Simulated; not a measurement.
Property card for Zr3O

Computed with DFT PBE, scalar-relativistic, plane waves, PAW.

Cutoff 420 eV; k points 12×12×8 on the computed 8-atom cell (Γ-centred); Gaussian smearing, width 0.10 eV; no spin polarisation.

The structure is relaxed at this level of theory with its symmetry kept, and needn't be the ground state of this composition.

Space group P6_322 (No. 182), hexagonal, a = 5.651 Å, c = 5.216 Å. Around Zr lie 2 O at 2.28 Å and 12 Zr at 3.18–3.32 Å; O has 6 Zr at 2.28 Å.

```json
{
 "Volume per atom": "18.03 Å³",
 "Formation energy from the elements' standard states (uncorrected)": "-1.387 eV/atom",
 "Kohn–Sham band gap": "none (metal)",
 "Density of states at the Fermi level": "7.8 states/eV per cell",
 "Orbital (Löwdin) character within 0.5 eV of the Fermi level": "Zr 4d 89 %",
 "Bader charge by site (e)": "Zr (6 in the cell) 0.49, O (2 in the cell) -1.46"
}
```

It was relaxed from a cell as deposited in COD. Löwdin shares on free-atom orbitals overweight diffuse shells.

Wall time of the runs with 8 atoms in the input, where recorded: PBE cell relaxation, 4.5 min; PBE single point, 5.6 min. They ran on one thread of Arm Neoverse V2. Each time covers all that its run computed. The hosts were shared with other jobs. The program was a development build.
